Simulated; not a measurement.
Crystal: BaHg.

```
CELL_PARAMETERS angstrom
4.17876 0.00000 0.00000
0.00000 4.17876 0.00000
0.00000 0.00000 4.17876
ATOMIC_POSITIONS crystal
Hg 0.50000 0.50000 0.50000
Ba 0.00000 0.00000 0.00000
```

The cell comes from a database or a generator and needn't be the stable form of this composition.

| Quantity | Value |
| --- | --- |
| Program | unnamed code |
| Task | relaxation of cell and atoms |
| Functional | r2SCAN |
| Dispersion | D3(BJ) |
| Potentials or basis | built-in PAW |
| Cutoff | 500 eV (not typed: the program's choice for these potentials) |
| k mesh | 7 × 7 × 7 |
| Occupations | fermi-dirac, width 0.05 eV |
| Spin | no spin polarisation |

At the start: volume 36.48 Å³/atom.

Q: Where does the relaxation end?

A: It ends after 4 steps and the volume is 35.22 Å³/atom (-3.5 %); space group Pm-3m (No. 221, to 0.05 Å).

The path:
| step | energy change (eV) | largest force (eV/Å) | volume (Å³) |
| --- | --- | --- | --- |
| 1 | 0.0000 | 0.0000 | 72.97 |
| 2 | -0.0069 | 0.0000 | 71.24 |
| 3 | -0.0078 | 0.0000 | 70.45 |
| 4 | -0.0074 | 0.0000 | 70.45 |

Final structure:
```
Hg Ba
1.0
     4.13003    0.00000    0.00000
     0.00000    4.13003    0.00000
     0.00000    0.00000    4.13003
Hg Ba
1 1
Direct
  0.50000 0.50000 0.50000
  0.00000 0.00000 0.00000
```

Caveat: the plane-wave basis is chosen anew once the cell has moved, so the energies of steps on either side of that aren't comparable; pairwise dispersion overbinds metals, which lowers pressure and volume; the PAW data sets come from PBE, with cores solved anew for the run's functional, which leaves a small shift of forces and pressure; the dispersion damping was fitted for another functional or another form of the correction.

Cost: the r2SCAN+D3(BJ) cell relaxation behind this (2 atoms in its input) took 9.9 s of wall time on 2 threads of Arm Neoverse V1, with a peak memory of 0.5 GiB. Command: `dft run input.yaml --threads 2 --pin off --max-ram 5632MiB --backend cpu --events-out ev --progress --plain --runs-dir out`. The host was shared, and the program was a development build.
